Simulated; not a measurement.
# KRb2InF6, settings compared

Input:

```yaml
crystal:
  lattice:
    - [-3.18967285, 3.18967285, 4.52079538]
    - [3.18967285, -3.18967285, 4.52079538]
    - [3.18967285, 3.18967285, -4.52079538]
  atoms:
    - { symbol: In, position: [0.0, 0.0, 0.0] }
    - { symbol: K, position: [0.5, 0.5, 0.0] }
    - { symbol: Rb, position: [0.75, 0.25, 0.5] }
    - { symbol: Rb, position: [0.25, 0.75, 0.5] }
    - { symbol: F, position: [0.261, 0.807, 0.068] }
    - { symbol: F, position: [0.807, 0.739, 0.546] }
    - { symbol: F, position: [0.739, 0.193, 0.932] }
    - { symbol: F, position: [0.193, 0.261, 0.454] }
    - { symbol: F, position: [0.214, 0.214, 0.0] }
    - { symbol: F, position: [0.786, 0.786, 0.0] }
  symmetry: { tolerance: 0.0003 }
kpoints:
  mp_grid: { grid: [4, 4, 4], shift: [0, 0, 0] }
magnetization:
  spin_polarized: false
scf:
  occupations: { method: fermi_dirac, width: 0.02 }
hamiltonian:
  pseudopotentials: { kind: paw }
  xc: r2scan
basis:
  ecutwfc: 500
output:
  forces: true
  stress: true
  eigenvalues: true
```

The command:

```bash
dft run input.yaml --threads 1 --pin off --max-ram 2560MiB --backend cpu --events-out ev --progress --plain --runs-dir out
```

Origin of the cell: a database entry, scaled a little.

Output of this run (shortened):

```
Pseudopotentials: kind: paw
Pseudopotential: In, paw, valence charge 13, recommended cutoff 500 eV (meta_gga), In.paw
Pseudopotential: K, paw, valence charge 9, recommended cutoff 500 eV (meta_gga), K.paw
Pseudopotential: Rb, paw, valence charge 9, recommended cutoff 500 eV (meta_gga), Rb.paw
Pseudopotential: F, paw, valence charge 7, recommended cutoff 500 eV (meta_gga), F.paw
Functional definition: r2SCAN
  exchange = r2scan_x(k0 = k0, k1 = k1, a1 = a1)
  correlation = r2scan_c
Crystal: 10 atoms, lattice volume = 183.979 Å³
Basis set: ecut = 500 eV, 4645 PW (Γ), exchange–correlation on 192×192×192 points (64 copies of the dense FFT grid, shifted against one another)
Bands: 51, of which v1, the nominal top of the filled ones, is band 41 counted from 1 (40 counted from 0)
[… 15 lines left out …]
Initial density: superposition of atomic densities (neutral atoms: chi_scale 0, normalization atom), corrected by the library's trained network
Functional: x = r2scan, c = r2scan; τ floored in thin density (d = 2e-4 eV/Å³)
SCF iter   1: F=—  HF=-18580.837417 eV  Δρ=8.11e-3  dr2=9.55e-2  dr2_τ=2.07e-1  defer=4
SCF iter   2: F=—  HF=-18581.005277 eV  Δρ=3.78e-3  dr2=1.12e-2  dr2_τ=2.07e-3  defer=52
SCF iter   3: F=—  HF=-18581.004749 eV  Δρ=1.29e-3  dr2=1.88e-3  dr2_τ=2.63e-4  defer=38
SCF iter   4: F=—  HF=-18581.004433 eV  Δρ=2.82e-4  dr2=7.25e-5  dr2_τ=1.16e-5  defer=38
SCF iter   5: F=—  HF=-18581.004282 eV  Δρ=1.03e-4  dr2=1.16e-5  dr2_τ=1.77e-6  defer=38
SCF iter   6: F=—  HF=-18581.004283 eV  Δρ=2.96e-5  dr2=1.00e-6  dr2_τ=1.77e-7  defer=38
SCF iter   7: F=-18581.004283 eV  HF=-18581.004283 eV  Δρ=7.09e-6  dr2=5.38e-8  dr2_τ=1.28e-8
SCF 1 converged in 7 iterations: F = -18581.004283 eV  dr2 = 5.38e-8
SCF converged after 7 iterations
Free energy (F): -18581.004283 eV
Harris-Foulkes:  -18581.004283 eV  (|F-HF|=1.13e-7)
Internal energy: -18581.004283 eV  (E = F + TS)
E sigma→0 (E₀):  -18581.004283 eV
Fermi energy:    4.655738 eV
--- Per-component energies (eV) ---
  E_band       = -568.613017
  E_kinetic    = 2143.258684
  E_local      = -7165.417785  (includes V_loc(G=0)·N_el)
  E_nonlocal   = 1168.592548
  E_hartree    = 2668.750216
  E_xc         = -1062.035502
  E_vxc        = -1296.220567  (∫ρ·V_xc dr)
  E_paw        = -11469.674395  (= ΣΔE_a)
  E_vpaw       = -843.336991  (= ΣTr[D̂ρ^β])
  E_aug_tail   = 0.006165  (compensation charges beyond the density's cutoff)
  E_vtau       = 87.003981  (kinetic-family band-sum trace: ∫τ·v_τ [+ j·A + Jᵃ·Aᵃ] dr)
  E_ewald      = -4864.771371
  E_core_change = 0.287157  (= ΣΔE_core)
  E_smearing   = -0.000000  (= −TS)
  Σ components = -18581.004283   (vs F -18581.004283, Δ=0.00e0)
--- Forces (eV/Å), atoms counted from 1 ---
  atom   1  In     0.000000     0.000000     0.000000
  atom   2  K      0.000000     0.000000    -0.000000
[… 3 lines left out …]
  atom   6  F     -0.325277    -0.131961     0.000000
  atom   7  F      0.131961    -0.325277    -0.000000
  atom   8  F      0.325277     0.131961    -0.000000
  atom   9  F      0.000000     0.000000     2.425938
  atom  10  F      0.000000    -0.000000    -2.425938
  max |Σ_I F_I| component: 4.44e-16 eV/Å
--- Stress (GPa, compression-positive) ---
        1.866958       0.000000       0.000000
       -0.000000       1.866958       0.000000
        0.000000       0.000000       6.949522
  P = ⅓ Tr σ = 3.5611 GPa (35.611 kbar)
```

The same input was run again with these changes:

1. `basis.ecutwfc` 500 → "700 eV"
2. `hamiltonian.dispersion` default → d3bjatm; `scf.occupations.width` 0.02 → 0.025; `accuracy` default → low
3. `scf.algorithm` default → direct_min; `basis.ecutrho_ratio` default → 9
4. `scf.occupations` { method: fermi_dirac, width: 0.02 } → { method: methfessel_paxton, width: 1.0 }; `scf.max_iter` default → 75

```json
{"run": "base", "end": "converged", "SCF iterations": "7", "P (GPa)": "3.56", "max force component (eV/Å)": "2.426", "moment (μB)": "–", "ΔE(σ→0) (meV/atom)": "0"}
{"run": "1", "end": "converged", "SCF iterations": "7", "P (GPa)": "3.55", "max force component (eV/Å)": "2.420", "moment (μB)": "–", "ΔE(σ→0) (meV/atom)": "-4.39"}
{"run": "2", "end": "converged", "SCF iterations": "7", "P (GPa)": "3.11", "max force component (eV/Å)": "2.426", "moment (μB)": "–", "ΔE(σ→0) (meV/atom)": "–"}
{"run": "3", "end": "converged", "SCF iterations": "7", "P (GPa)": "3.56", "max force component (eV/Å)": "2.426", "moment (μB)": "–", "ΔE(σ→0) (meV/atom)": "-0.01"}
{"run": "4", "end": "converged", "SCF iterations": "7", "P (GPa)": "3.56", "max force component (eV/Å)": "2.426", "moment (μB)": "–", "ΔE(σ→0) (meV/atom)": "0.00"}
```

Energies are compared only where functional, datasets, charge and starting cell are the same.

Not properties of the system: run 2 (too coarse or loose: `accuracy` = low).

Caveats of the base run: the database entry stands far from equilibrium and may be faulty.

Run 4: wide smearing.

Time of the base run: 16 s on 1 thread of Arm Neoverse V2, with other jobs on the host, peak memory 0.95 GiB, from the program's own first density.
